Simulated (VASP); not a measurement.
## ZnCdSe2 in VASP: the effect of functional

Crystal: ZnCdSe2.

```
Cd Se Zn
1.0
     4.15045    0.00000    0.00000
     0.00000    4.15045    0.00000
     0.00000    0.00000    5.96197
Cd Se Zn
1 2 1
Direct
  0.00000 0.00000 0.00000
  0.50000 0.00000 0.27392
  0.00000 0.50000 0.72608
  0.50000 0.50000 0.50000
```

The cell comes from a database or a generator and needn't be the stable form of this composition.

Alike in all runs:

| Item | Value |
| --- | --- |
| Program | VASP 6.6.1 |
| Task | band structure |
| Cutoff | 520 eV |
| k mesh | 5 × 5 × 4 |
| Occupations | fermi-dirac, width 0.05 eV |
| Spin | no spin polarisation |

| functional | potentials or basis | gap on the mesh (eV) |
| --- | --- | --- |
| LDA | VASP PAW LDA potentials, release 64 (Cd, Se, Zn) | ? |
| PBE | VASP PAW PBE potentials, release 64 (Cd, Se, Zn) | 0.78 |
| PBEsol | VASP PAW PBE potentials, release 64 (Cd, Se, Zn) | 0.66 |
| RPBE | VASP PAW PBE potentials, release 64 (Cd, Se, Zn) | 0.95 |
| revPBE | VASP PAW PBE potentials, release 64 (Cd, Se, Zn) | 0.91 |
| BLYP | VASP PAW PBE potentials, release 64 (Cd, Se, Zn) | 0.75 |
| AM05 | VASP PAW PBE potentials, release 64 (Cd, Se, Zn) | 0.77 |
| PW91 | VASP PAW PBE potentials, release 64 (Cd, Se, Zn) | 0.77 |
| r2SCAN | VASP PAW PBE potentials, release 64 (Cd, Se, Zn) | 1.29 |
| SCAN | VASP PAW PBE potentials, release 64 (Cd, Se, Zn) | 1.19 |
| TPSS | VASP PAW PBE potentials, release 64 (Cd, Se, Zn) | 0.98 |
| TB-mBJ | VASP PAW PBE potentials, release 64 (Cd, Se, Zn) | 2.19 |

Q: What does the run with functional LDA give?

A: gap on the mesh 0.55 eV.

Timing: 12 timed runs behind this (inputs of 4 atoms) took 2 to 9.2 min of wall time each (median 2.3 min), on one MPI rank of AMD EPYC 9R45 (Zen 5). Among them: LDA band structure, 2 min; PBE band structure, 2.1 min; revPBE band structure, 2.2 min; BLYP band structure, 2.5 min; TPSS band structure, 8.5 min; SCAN band structure, 9.2 min. Launch command: `mpirun -np 1 vasp_std > vasp.out`. Each time covers all that its run computed. The hosts were shared with other jobs.
